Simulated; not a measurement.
Debugging a supercell folding check of SrO, space group P6_3/mmc (the Python package of the program (0.2.0)).

`run_fold.py`
```python
"""A supercell of SrO must give the energy of the small cell."""

import dft as az
from ase import Atoms
from tabulate import tabulate


def main() -> None:
    atoms = Atoms(
        ["Sr", "Sr", "O", "O"],
        scaled_positions=[
            [1 / 3, 2 / 3, 0.25],
            [2 / 3, 1 / 3, 0.75],
            [0.0, 0.0, 0.0],
            [0.0, 0.0, 0.5],
        ],
        cell=[
            [3.553288, 0.0, 0.0],
            [-1.776644, 3.077238, 0.0],
            [0.0, 0.0, 6.217304],
        ],
        pbc=[True, False, False],
    )
    cell = az.Crystal.from_ase(atoms)

    # the mesh shrinks as the cell grows, so that all cells sample the same points
    mesh = (4, 4, 4)
    rows = []
    for repeats in [(1, 1, 1), (1, 1, 2)]:
        calc = cell.supercell(*repeats).calculation()
        calc = calc.occupations("fixed")
        calc = calc.functional(az.Functional.PBESOL)
        calc = calc.basis(550)
        calc = calc.kpoints(*(k // n for k, n in zip(mesh, repeats)))
        summary = calc.run(threads=1, backend="cpu").report
        n = len(summary["lattice"]["sites"])
        rows.append((repeats, n, summary["free_energy_ev"] / n, summary["fermi_energy_ev"], summary["n_kpoints"], summary["n_symmetry_ops"]))
    print(tabulate(rows, headers=["repeats", "atoms", "F/atom eV", "Fermi level eV", "k-points", "symmetry operations"], floatfmt=".4f", tablefmt="github"))


if __name__ == "__main__":
    main()
```

```console
$ python run_fold.py
Traceback (most recent call last):
  File "run_fold.py", line 42, in <module>
    main()
    ~~~~^^
  File "run_fold.py", line 24, in main
    cell = az.Crystal.from_ase(atoms)
  ...
dft.errors.InputError: the structure repeats along (True, False, False), a wire, which no run serves: with all three repeating it runs with its images, in a cell whose vacuum keeps them apart (no .periodic, atoms.pbc = True or periodic_images=True)  [crystal.periodic]
```
(Library frames cut from the traceback.)

What is wrong, and how is it mended?

The fault: the ASE cell isn't periodic along all axes. The change:

```diff
--- before
+++ after
@@ -21,3 +21,3 @@
         ],
-        pbc=[True, False, False],
+        pbc=True,
     )
```

With that change:

Output of `python run_fold.py`:
```text
| repeats   |   atoms |   F/atom eV |   Fermi level eV |   k-points |   symmetry operations |
|-----------|---------|-------------|------------------|------------|-----------------------|
| (1, 1, 1) |       4 |  -2027.9762 |           8.3178 |         12 |                    24 |
| (1, 1, 2) |       8 |  -2027.9762 |           8.3177 |          8 |                    48 |
```

Reading the output:
- Absolute energies stand on the zero of these potentials, so only differences at equal settings mean something.
- Under fixed occupations the level called the Fermi level is the highest filled one on the SCF mesh; off the mesh a filled band can lie a little above it.
- The structure comes from a database of computed cells and needn't be a stable or known phase.
- The count of operations in a supercell holds its pure translations too, and an uneven repeat can lower the point group.
- Finished in 2.5 s on 1 thread of Intel(R) Xeon(R) 6975P-C (Granite Rapids), with other jobs on the host, peak memory 0.48 GiB.

(Lines on the test bed's own set-up are left out of the output.)
